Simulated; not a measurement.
**CaNiN: computed properties**

All numbers below come from DFT PBEsol, scalar-relativistic, plane waves, PAW.

Settings: cutoff 420 eV, Γ-centred mesh 10×10×6 on the computed 6-atom cell, Gaussian smearing of 0.10 eV; no spin polarisation.

The structure is relaxed at this level of theory with its symmetry kept. Whether it is the stable form of this composition wasn't checked.

Space group P4_2/mmc (No. 131). a = 3.513 Å, b = 3.513 Å, c = 6.952 Å, α = 90.00°, β = 90.00°, γ = 90.00°
```
atom site symmetry x y z
  Ca    2e      -4m2  0.0000  0.0000  0.2500
  Ni    2b mmm.  0.5000  0.5000  0.0000
   N    2c mmm.  0.0000  0.5000  0.0000
```

| Item | Value |
| --- | --- |
| Space group | P4_2/mmc (No. 131) |
| Volume per atom | 14.30 Å³ |
| Formation energy from the elements' standard states (uncorrected) | -0.748 eV/atom |
| Kohn–Sham band gap | none (metal) |
| Density of states at the Fermi level | 2.66 states/eV per cell |
| Löwdin character within 0.5 eV of the Fermi level | Ni 3d 52 %, N 2p 36 %, unprojected 8 % |
| Bulk modulus | 111 GPa |
| Its pressure derivative | 3.9 |
| Bader charges (e) | Ca (2 in the cell) 1.37, Ni (2 in the cell) 0.06, N (2 in the cell) -1.43 |

Spin polarisation was left out, and a magnetic state may lie lower.

A ferromagnetic start lost its moments in a first run, so spin was left out; other magnetic orders weren't tried.

Cost: 9 runs of about 10 core-minutes in all, on Intel Xeon Platinum 8488C (Sapphire Rapids) (shared hosts).